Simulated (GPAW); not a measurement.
Runs of GPAW 26.7.0 on TiO2. The structure is tetragonal, space group P4_2/mnm (No. 136). Conventional cell: a = 4.600 Å, b = 4.600 Å, c = 2.959 Å, α = 90.00°, β = 90.00°, γ = 90.00°. Ti (site symmetry mmm) is surrounded by 6 O at 1.95 to 1.98 Å. Around O (site symmetry m2m) lie 3 Ti at 1.95 to 1.98 Å. The cell is a database's computed one.

```tsv
task	level	potentials or basis	cell	optimizer	fmax	max steps	target pressure	older calculator (legacy_gpaw)	gap on the mesh (eV)	pressure (GPa)	relaxed volume (Å³/atom)	largest force (eV/Å)
relaxation of cell and atoms	revPBE+D3(BJ)	the program's PAW data sets (release 1.2.1) made for this functional, pw	relaxed to 20 GPa	BFGS	0.05 eV/Å	100	20 GPa	-	1.98	20.1	-	0.02
relaxation of cell and atoms	r2SCAN+D4	GPAW PAW data sets (gpaw-data 1.2.1), pw	relaxed	LBFGS	0.02 eV/Å	40	-	-	2.23	0.0	10.39	0.02
relaxation of cell and atoms	AM05	PAW data sets generated in the run's folder for this functional, pw	relaxed	BFGS	0.02 eV/Å	60	-	-	1.86	0.2	10.39	0.01
band structure	optB88-vdW	GPAW PAW data sets (gpaw-data 1.2.1), pw	as given	-	-	-	-	yes	(b)	-	-	0.08
band structure	PW91	PAW data sets generated in the run's folder for this functional, pw	as given	-	-	-	-	-	1.87	(a)	-	0.02
```

Alike in all rows: no spin polarisation; k mesh 4 × 4 × 6; cutoff (eV) 800; smearing fermi-dirac 0.05 eV.

Task: Fill in the values left out.

Result: (a) 4.5; (b) 1.85.

Caveats: the real-space grid changes only in steps as the cell moves (some runs); the PAW data sets were made with another functional, which shifts forces and pressure a little (some runs).

A k mesh can miss the band edges.

Runs at the PBE level aren't shown here.

Wall times with 6 atoms in the input: PW91 band structure, 55 s; optB88-vdW band structure, 1.9 min; revPBE+D3(BJ) cell relaxation, 5 min; r2SCAN+D4 cell relaxation, 5.5 min; AM05 cell relaxation, 9.1 min. They ran on one thread of AMD EPYC 7R13 (Zen 3) or AMD EPYC 9R45 (Zen 5). This isn't a like-for-like benchmark. The hosts were shared with other jobs, which can slow a run.
